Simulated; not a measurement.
Write the native input for the program that does the following.

| Property | Result |
| --- | --- |
| Task | relaxation of cell and atoms |
| Functional | PBEsol |
| Potentials or basis | built-in PAW |
| Cutoff | 420 eV (not typed: the program's choice for these potentials) |
| k mesh | 7 × 7 × 7 |
| Occupations | fermi-dirac, width 0.05 eV |
| Spin | collinear spin, ferromagnetic start |
| Starting moments | [0.0, 3.0, 0.0, 0.0, 0.0] μB |

Crystal: SrFeO3.

```
Sr Fe O
1.0
     3.82881    0.00000    0.00000
     0.00000    3.82881    0.00000
     0.00000    0.00000    3.82881
Sr Fe O
1 1 3
Direct
  0.00000 0.00000 0.00000
  0.50000 0.50000 0.50000
  0.50000 0.50000 0.00000
  0.50000 0.00000 0.50000
  0.00000 0.50000 0.50000
```

The cell is a database's computed one.

One way to write it, as run:

input.yaml

```yaml
crystal:
  lattice:
    - [3.8288137933, 0.0, 0.0]
    - [0.0, 3.8288137933, 0.0]
    - [0.0, 0.0, 3.8288137933]
  atoms:
    - { symbol: Sr, position: [0.0, 0.0, 0.0] }
    - { symbol: Fe, position: [0.5, 0.5, 0.5], spin: 3.0 }
    - { symbol: O, position: [0.5, 0.5, 0.0] }
    - { symbol: O, position: [0.5, 0.0, 0.5] }
    - { symbol: O, position: [0.0, 0.5, 0.5] }
hamiltonian:
  xc: pbesol
  pseudopotentials: { kind: paw }
magnetization:
  spin_polarized: true
kpoints:
  mp_grid: { grid: [7, 7, 7] }
scf:
  occupations: { method: fermi_dirac, width: 0.05 }
output:
  forces: true
  stress: true
  eigenvalues: true
relax:
  f_tol: 0.01
  max_steps: 40
  cell: { stress_tol: 0.05 }
```

Potentials or basis: built-in PAW.

Launch:

```sh
$ dft run input.yaml --threads 2 --pin off --max-ram 5632MiB --backend cpu --events-out ev --progress --plain --runs-dir out
```

It gave:

```json
{
  "Relaxed volume": "10.78 Å³/atom",
  "Relaxed cell": "a = 3.777 Å, b = 3.777 Å, c = 3.777 Å, α = 90.00°, β = 90.00°, γ = 90.00°",
  "Space group after relaxing (to 0.05 Å)": "Pm-3m (No. 221)",
  "Energy gained by relaxing": "9.3 meV/atom",
  "Ionic steps": "7",
  "Pressure after relaxing": "0.0 GPa",
  "Band gap on the k mesh": "none (metal or under the smearing width)",
  "Net moment": "3.21 μB per cell",
  "Absolute moment": "3.29 μB per cell",
  "Site moments": "Sr +0.01; Fe +2.45; O +0.15 μB"
}
```

Caveat: the plane-wave basis is chosen anew once the cell has moved, so the energies of steps on either side of that aren't comparable; the pressure holds a Pulay correction of +0.8 GPa for the finite cutoff; a cell with one magnetic atom can't hold antiferromagnetic order, which such compounds often take; semilocal functionals often make such compounds metallic where correlation or magnetic order opens a gap, which also shifts bond lengths; the PAW data sets come from PBE, with cores solved anew for the run's functional, which leaves a small shift of forces and pressure.

It took 27 s on 2 threads of Intel(R) Xeon(R) Processor @ 2.70GHz, on a shared host, peak memory 0.41 GiB.
